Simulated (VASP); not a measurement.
# Li2S in VASP: further runs

The runs below take Li2S through single point, with PBE.

Program: VASP 6.6.1. These are calculated values, not measurements. Logs are shortened: lines on timing, memory, paths and dates and some standing lists are left out, and cuts for length are marked.

**1. The structure**

The cell holds a wire with vacuum, 9 atoms: a = 11.300 Å, b = 11.300 Å, c = 9.882 Å, α = 90.00°, β = 90.00°, γ = 90.00°.

**2. Single point, PBE**

Input file INCAR:

```
PREC = Accurate
ENCUT = 520
EDIFF = 1E-6
ISMEAR = 0
SIGMA = 0.05
LREAL = F
LASPH = T
NELM = 100
ALGO = Fast
ISIF = 2
LWAVE = F
LCHARG = F
GGA = PE
NBANDS = 28
```

Input file KPOINTS:

```
regular mesh
0
Gamma
  1 1 4
```

Input file POSCAR:

```
Li2S
1.0
   11.3000000000      0.0000000000      0.0000000000
    0.0000000000     11.3000000000      0.0000000000
    0.0000000000      0.0000000000      9.8824443926
Li S
6 3
Direct
    0.6030670125      0.5892586511      0.5833333333
    0.3969329875      0.5892586511      0.9166666667
    0.5000000000      0.4107413489      0.7500000000
    0.6030670125      0.5892586511      0.0833333333
    0.5000000000      0.4107413489      0.2500000000
    0.3969329875      0.5892586511      0.4166666667
    0.3969329875      0.5892586511      0.6666666667
    0.6030670125      0.5892586511      0.3333333333
    0.5000000000      0.4107413489      0.0000000000
```

Potentials or basis: VASP PAW PBE potentials, release 64 (Li_sv, S).

Launch:

```console
cat potpaw_PBE.64/Li_sv/POTCAR potpaw_PBE.64/S/POTCAR > POTCAR
mpirun -np 1 vasp_std > vasp.out
```

OUTCAR:

```text
PREC = Accurate
   ENCUT = 520
   EDIFF = 1E-6
   ISMEAR = 0
   LREAL = F
   LASPH = T
   NELM = 100
   ISIF = 2
   GGA = PE

 ion  position               nearest neighbor table
   1  0.603  0.589  0.583-   8 2.47   7 2.47
   2  0.397  0.589  0.917-   7 2.47   9 2.47
   3  0.500  0.411  0.750-   9 2.47   7 2.47
   4  0.603  0.589  0.083-   8 2.47   9 2.47
   5  0.500  0.411  0.250-   9 2.47   8 2.47
   6  0.397  0.589  0.417-   7 2.47   8 2.47
   7  0.397  0.589  0.667-   2 2.47   6 2.47   3 2.47   1 2.47
   8  0.603  0.589  0.333-   1 2.47   4 2.47   5 2.47   6 2.47
   9  0.500  0.411  0.000-   3 2.47   5 2.47   4 2.47   2 2.47

  LATTYP: Found a simple tetragonal cell.
 ALAT       =    11.3000000000
 C/A-ratio  =     0.8745526011

  Lattice vectors:

 A1 = (  11.3000000000,   0.0000000000,   0.0000000000)
 A2 = (   0.0000000000,  11.3000000000,   0.0000000000)
 A3 = (   0.0000000000,   0.0000000000,   9.8824443926)

Analysis of symmetry for initial positions (statically):
=====================================================================
 Subroutine PRICEL returns:
 Original cell was already a primitive cell.

 Routine SETGRP: Setting up the symmetry group for a
 simple tetragonal supercell.

 Subroutine GETGRP returns: Found  2 space group operations
 (whereof  2 operations were pure point group operations)
 out of a pool of 16 trial point group operations.

The static configuration has the point symmetry C_2 .

Analysis of symmetry for dynamics (positions and initial velocities):
=====================================================================
 Subroutine PRICEL returns:
 Original cell was already a primitive cell.

 Routine SETGRP: Setting up the symmetry group for a
 simple tetragonal supercell.

 Subroutine GETGRP returns: Found  2 space group operations
 (whereof  2 operations were pure point group operations)
 out of a pool of 16 trial point group operations.

The dynamic configuration has the point symmetry C_2 .

 Subroutine INISYM returns: Found  2 space group operations
 (whereof  2 operations are pure point group operations),
 and found     1 'primitive' translations

----------------------------------------------------------------------------------------

                                     Primitive cell

  volume of cell :    1261.8893

  direct lattice vectors                    reciprocal lattice vectors
    11.300000000  0.000000000  0.000000000     0.088495575  0.000000000  0.000000000
     0.000000000 11.300000000  0.000000000     0.000000000  0.088495575  0.000000000
     0.000000000  0.000000000  9.882444393     0.000000000  0.000000000  0.101189540

  length of vectors
    11.300000000 11.300000000  9.882444393     0.088495575  0.088495575  0.101189540

  position of ions in fractional coordinates (direct lattice)
     0.603067012  0.589258651  0.583333333
     0.396932988  0.589258651  0.916666667
     0.500000000  0.410741349  0.750000000
     0.603067012  0.589258651  0.083333333
     0.500000000  0.410741349  0.250000000
     0.396932988  0.589258651  0.416666667
     0.396932988  0.589258651  0.666666667
     0.603067012  0.589258651  0.333333333
     0.500000000  0.410741349  0.000000000

  ion indices of the primitive-cell ions
   primitive index   ion index
                 1           1
                 2           2
                 3           3
                 4           4
                 5           5
                 6           6
                 7           7
                 8           8
                 9           9

----------------------------------------------------------------------------------------

 KPOINTS: regular mesh

Automatic generation of k-mesh.
 Grid dimensions read from file:
 generate k-points for:    1    1    4

 Generating k-lattice:

  Cartesian coordinates                     Fractional coordinates (reciprocal lattice)
     0.088495575  0.000000000  0.000000000     1.000000000  0.000000000  0.000000000
     0.000000000  0.088495575  0.000000000     0.000000000  1.000000000  0.000000000
     0.000000000  0.000000000  0.025297385     0.000000000  0.000000000  0.250000000

  Length of vectors
     0.088495575  0.088495575  0.025297385

  Shift w.r.t. Gamma in fractional coordinates (k-lattice)
     0.000000000  0.000000000  0.000000000

 Subroutine IBZKPT returns following result:
 ===========================================

 Found      3 irreducible k-points:

 Following reciprocal coordinates:
            Coordinates               Weight
  0.000000  0.000000  0.000000      1.000000
  0.000000  0.000000  0.250000      2.000000
  0.000000  0.000000  0.500000      1.000000
   k-points           NKPTS =      3   k-points in BZ     NKDIM =      3   number of bands    NBANDS=     28
   number of dos      NEDOS =    301   number of ions     NIONS =      9
   total plane-waves  NPLWV = 564480
   dimension x,y,z NGX =    84 NGY =   84 NGZ =   80
   dimension x,y,z NGXF=   168 NGYF=  168 NGZF=  160
   ions per type =               6   3
   NGX,Y,Z   is equivalent  to a cutoff of  12.36, 12.36, 13.46 a.u.
   NGXF,Y,Z  is equivalent  to a cutoff of  24.72, 24.72, 26.92 a.u.
 SYSTEM =  unknown system
   PREC   = accura    normal or accurate (medium, high low for compatibility)
   ISTART =      0    job   : 0-new  1-cont  2-samecut
   ICHARG =      2    charge: 1-file 2-atom 10-const
   ISPIN  =      1    spin polarized calculation?
   LNONCOLLINEAR =      F non collinear calculations
   LSORBIT =      F    spin-orbit coupling
   LASPH  =      T    aspherical Exc in radial PAW
   ENCUT  =  520.0 eV  38.22 Ry    6.18 a.u.  21.01 21.01 18.37*2*pi/ulx,y,z
   NELM   =    100;   NELMIN=  2; NELMDL= -5     # of ELM steps
   EDIFF  = 0.1E-05   stopping-criterion for ELM
   LREAL  =      F    real-space projection
   EDIFFG = 0.1E-04   stopping-criterion for IOM
   NSW    =      0    number of steps for IOM
   IBRION =     -1    ionic relax: 0-MD 1-quasi-New 2-CG
   NFREE  =      0    steps in history (QN), initial steepest desc. (CG)
   ISIF   =      2    stress and relaxation
   ISYM   =      2    0-nonsym 1-usesym 2-fastsym
   POTIM  = 0.5000    time-step for ionic-motion
   TEBEG  =    0.0;   TEEND  =   0.0 temperature during run
   PSTRESS=    0.0 pullay stress
   NELECT =      36.0000    total number of electrons
   NUPDOWN=      -1.0000    fix difference up-down
   EMIN   =  10.00;   EMAX   =-10.00  energy-range for DOS
   EFERMI =   0.00;   METHOD = LEGACY
   ISMEAR =     0;   SIGMA  =   0.05  broadening in eV -4-tet -1-fermi 0-gaus
   EFERMI_NEDOS =   21; number of points for ismear=-14 and -15
   IALGO  =     68    algorithm
   IMIX   =      4    mixing-type and parameters
     AMIX     =   0.40;   BMIX     =  1.00
     AMIX_MAG =   1.60;   BMIX_MAG =  1.00
  volume/ion in A,a.u.               =     140.21       946.18
  Fermi-wavevector in a.u.,A,eV,Ry     =   0.500229  0.945295  3.404568  0.250229
  Thomas-Fermi vector in A             =   1.508128
   LORBIT       =      0    0 simple, 1 ext, 2 COOP (PROOUT), +10 PAW based schemes
   GGA     = PE    functional components
   LHFCALC =     F    Hartree Fock is set to
   AEXX    =    0.0000 exact exchange contribution
   IVDW    =     0    specifies the selected vdW correction
   LEPSILON=     F    determine dielectric tensor
   LRPA    =     F    only Hartree local field effects (RPA)
 non-spin polarized calculation
 RMM-DIIS sequential band-by-band and
 Gauss-broadening in eV      SIGMA  =   0.05
  energy-cutoff  :      520.00
  volume of cell :     1261.89
 maximum number of plane-waves:     33988
   NGX = 43   NGY = 43   NGZ = 37

 number of electron      35.9999990 magnetization

 Free energy of the ion-electron system (eV)
  ---------------------------------------------------
  ext. energy  EPLUGINS =         0.00000000
  ---------------------------------------------------
  free energy    TOTEN  =       -29.61746311 eV

  energy without entropy =      -29.61746311  energy(sigma->0) =      -29.61746311

 E-fermi :  -3.2745     XC(G=0):  -1.9779

 val. band max:       -3.5515922018   @ k =   0.0000   0.0000   0.0000
 cond. band min:      -1.4944722601   @ k =   0.0000   0.0000   0.0000
 fundamental gap:      2.0571199417
 Fermi energy:        -3.2745217309

 k-point     1 :       0.0000    0.0000    0.0000
  band No.  band energies     occupation
      1     -49.4399      2.00000
      2     -49.4368      2.00000
      3     -49.4358      2.00000
      4     -49.4306      2.00000
      5     -49.4292      2.00000
      6     -49.4267      2.00000
      7     -13.6426      2.00000
      8     -13.5130      2.00000
      9     -13.5099      2.00000
     10      -4.9844      2.00000
     11      -4.9818      2.00000
     12      -4.6494      2.00000
     13      -4.1668      2.00000
     14      -4.1667      2.00000
     15      -4.0778      2.00000
     16      -3.9943      2.00000
     17      -3.9927      2.00000
     18      -3.5516      2.00000
     19      -1.4945      0.00000
     20      -0.3939      0.00000
     21      -0.3922      0.00000
     22       0.1377      0.00000
     23       0.2320      0.00000
     24       0.4980      0.00000
     25       0.7904      0.00000
     26       0.9153      0.00000
     27       1.0851      0.00000
     28       1.1591      0.00000

 k-point     2 :       0.0000    0.0000    0.2500
  band No.  band energies     occupation
      1     -49.4397      2.00000
      2     -49.4377      2.00000
      3     -49.4347      2.00000
      4     -49.4315      2.00000
      5     -49.4285      2.00000
      6     -49.4269      2.00000
      7     -13.6314      2.00000
      8     -13.5564      2.00000
      9     -13.4777      2.00000
     10      -5.0992      2.00000
     11      -4.8461      2.00000
     12      -4.6704      2.00000
     13      -4.1701      2.00000
     14      -4.1218      2.00000
     15      -4.0827      2.00000
     16      -4.0309      2.00000
     17      -3.9344      2.00000
     18      -3.6245      2.00000
     19      -1.3753      0.00000
     20      -0.6558      0.00000
     21      -0.3595      0.00000
     22      -0.1373      0.00000
     23       0.4440      0.00000
     24       0.4791      0.00000
     25       0.7329      0.00000
     26       0.9723      0.00000
     27       1.0843      0.00000
     28       1.2520      0.00000

 k-point     3 :       0.0000    0.0000    0.5000
  band No.  band energies     occupation
      1     -49.4395      2.00000
      2     -49.4383      2.00000
      3     -49.4335      2.00000
      4     -49.4327      2.00000
      5     -49.4279      2.00000
      6     -49.4272      2.00000
      7     -13.6016      2.00000
      8     -13.5986      2.00000
      9     -13.4651      2.00000
     10      -5.1442      2.00000
     11      -4.7366      2.00000
     12      -4.7353      2.00000
     13      -4.1533      2.00000
     14      -4.0936      2.00000
     15      -4.0923      2.00000
     16      -4.0564      2.00000
     17      -3.7927      2.00000
     18      -3.7898      2.00000
     19      -1.0599      0.00000
     20      -1.0530      0.00000
     21      -0.3733      0.00000
     22      -0.2670      0.00000
     23       0.5836      0.00000
     24       0.5915      0.00000
     25       0.7008      0.00000
     26       0.7236      0.00000
     27       1.1262      0.00000
     28       1.4077      0.00000

------------------------ aborting loop because EDIFF is reached ----------------------------------------

  FORCE on cell =-STRESS in cart. coord.  units (eV):
  Direction    XX          YY          ZZ          XY          YZ          ZX
  --------------------------------------------------------------------------------------
  -------------------------------------------------------------------------------------
  Total       -3.7850254     -3.7827446     -9.0988399      0.0000000      0.0000000      0.0196321
  in kB       -4.8057161     -4.8028203    -11.5524830      0.0000000      0.0000000      0.0249263
  external PRESSURE =      -7.0536731 kB  Pullay stress =       0.0000000 kB

 VOLUME and BASIS-vectors are now :
 -----------------------------------------------------------------------------
  energy-cutoff  :      520.00
  volume of cell :     1261.89
      direct lattice vectors                 reciprocal lattice vectors
    11.300000000  0.000000000  0.000000000     0.088495575  0.000000000  0.000000000
     0.000000000 11.300000000  0.000000000     0.000000000  0.088495575  0.000000000
     0.000000000  0.000000000  9.882444393     0.000000000  0.000000000  0.101189540

 POSITION                                       TOTAL-FORCE (eV/Angst)
 -----------------------------------------------------------------------------------
      6.81466      6.65862      5.76476        -0.642293      0.383809     -0.747219
      4.48534      6.65862      9.05891        -0.009409     -0.752436     -0.747470
      5.65000      4.64138      7.41183        -0.656901      0.362709      0.748101
      6.81466      6.65862      0.82354         0.009409     -0.752436      0.747470
      5.65000      4.64138      2.47061         0.656901      0.362709     -0.748101
      4.48534      6.65862      4.11769         0.642293      0.383809      0.747219
      4.48534      6.65862      6.58830         0.933872     -0.535545      0.000211
      6.81466      6.65862      3.29415        -0.933872     -0.535545     -0.000211
      5.65000      4.64138      0.00000        -0.000000      1.082926      0.000000
 -----------------------------------------------------------------------------------
    total drift:                                0.000000      0.000324      0.000000

  FREE ENERGIE OF THE ION-ELECTRON SYSTEM (eV)
  ---------------------------------------------------
  free  energy   TOTEN  =       -29.6174631094 eV

  energy  without entropy=      -29.6174631094  energy(sigma->0) =      -29.61746311
```

Run time: 7.5 min. Hardware: 1 thread of Intel Xeon Platinum 8259CL at 2.50GHz (Skylake/Cascade Lake), shared host; peak memory 1 GiB.

What came out:

- Free energy: -29.6175 eV
- Largest force: 1.083 eV/Å
- Band gap on the k mesh: 2.06 eV, direct

Forces on the atoms (eV/Å):
```
Li  -0.642  0.384 -0.747
Li  -0.009 -0.752 -0.747
Li  -0.657  0.363  0.748
Li   0.009 -0.752  0.747
Li   0.657  0.363 -0.748
Li   0.642  0.384  0.747
S    0.934 -0.536  0.000
S   -0.934 -0.536  0.000
S    0.000  1.083  0.000
```

Levels at points of the mesh, in eV from the valence-band top:
```tsv
k point	band 16	band 17	band 18	band 19	band 20	band 21
(0.00, 0.00, 0.00)	-0.44	-0.44	0.00	2.06	3.16	3.16
(0.00, 0.00, 0.50)	-0.50	-0.24	-0.24	2.49	2.50	3.18
```

Caveat: the cutoff is under 1.25 times the usual one of these potentials, so pressure, stress and relaxed cells hold a basis-set (Pulay) error. A hybrid or GW would open this gap; PBE tends to underestimate it.

**3. Single point, PBE**

Input file INCAR:

```
SYSTEM = Li2S
ALGO = Normal
EDIFF = 1E-6
ENCUT = 520
GGA = PE
ISIF = 2
ISMEAR = 0
LASPH = .True.
LCHARG = .False.
LREAL = .False.
LWAVE = .False.
NBANDS = 13
NELM = 100
PREC = Accurate
SIGMA = 0.1
```

Input file KPOINTS:

```
k-points
0
Gamma
  6 6 6
  0 0 0
```

Input file POSCAR:

```
Li2S
1.0
    0.0000000000      2.8445000000      2.8445000000
    2.8445000000      0.0000000000      2.8445000000
    2.8445000000      2.8445000000      0.0000000000
Li S
2 1
Direct
    0.2500000000      0.2500000000      0.2500000000
    0.7500000000      0.7500000000      0.7500000000
    0.0000000000      0.0000000000      0.0000000000
```

Potentials or basis: VASP PAW PBE potentials, release 64 (Li_sv, S).

Launch:

```console
cat potpaw_PBE.64/Li_sv/POTCAR potpaw_PBE.64/S/POTCAR > POTCAR
mpirun -np 1 vasp_std > vasp.out
```

Run time: 16 s. Hardware: 1 thread of Intel Xeon Platinum 8259CL at 2.50GHz (Skylake/Cascade Lake), shared host; peak memory 0.16 GiB.

Results (log left out):

```
Free energy            : -11.9953 eV
Band gap on the k mesh : 3.39 eV, indirect (least direct gap 4.30 eV)
```

Levels at points of the mesh, in eV from the valence-band top:
```
           k point  band 4  band 5  band 6  band 7  band 8  band 9
(0.00, 0.00, 0.00)    0.00    0.00    0.00    4.30    6.23    6.23
(0.50, 0.00, 0.00)   -2.89   -0.51   -0.51    6.14    6.58    6.58
(0.50, 0.50, 0.00)   -2.17   -1.43   -1.43    3.39    7.11   11.13
```

Caveat: the cutoff is under 1.25 times the usual one of these potentials, so pressure, stress and relaxed cells hold a basis-set (Pulay) error. A k mesh can miss the band edges.
